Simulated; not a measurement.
Random displacements in InO

All numbers below come from DFT PBE+D3(BJ), scalar-relativistic, plane waves, PAW. The runs took a 420 eV cutoff, a Γ-centred 12×12×2 mesh and Gaussian smearing (0.05 eV). No spin polarisation. Energies are free energies at this smearing, counted from the undisturbed cell; pressure is positive in compression.

Reference structure (relaxed at this level; it needn't be the usual structure):

```xyz
4
Lattice="3.4298 0.0000 0.0000 -1.7149 2.9703 0.0000 0.0000 0.0000 15.8520" Properties=species:S:1:pos:R:3 pbc="T T T"
In    1.7149    0.9901    9.3452
In    1.7149    0.9901    6.5068
O     3.4298    0.0000   10.1433
O     3.4298    0.0000    5.7087
```

The atoms are displaced (Å, in the unstrained cell):

| atom | ux | uy | uz |
| --- | --- | --- | --- |
| In1 | 0.021 | 0.115 | -0.131 |
| In2 | -0.027 | -0.060 | 0.108 |
| O3 | -0.020 | -0.075 | 0.156 |
| O4 | 0.027 | 0.020 | -0.133 |

Strain (Voigt, engineering shear): (0.0178, -0.0361, -0.0178, 0.0103, -0.0011, 0.0263).

Q: What are the energy change, the stress and the forces?

A: ΔE = 203.4 meV/atom; stress (xx, yy, zz, yz, xz, xy; compression positive) (-3.65, -0.08, 1.70, 1.87, 0.41, -0.51) GPa; gap on the mesh 1.39 eV.
```tsv
atom	Fx (eV/Å)	Fy	Fz
In1	-0.02	-1.18	3.40
In2	0.18	0.05	-3.57
O3	0.06	1.29	-1.47
O4	-0.22	-0.16	1.65
```

Run times: of two timed runs behind this (PBE+D3(BJ) single point; inputs of 4 atoms), the shorter took 5.2 s of wall time and the longer 7.3 s, on 1 to 2 threads of AMD EPYC 9R45 (Zen 5). Launch command of the longer: `dft run input.yaml --threads 2 --pin off --max-ram 5120MiB --backend cpu --events-out ev --progress --plain --runs-dir out`. The hosts were shared with other jobs. The program was a development build.
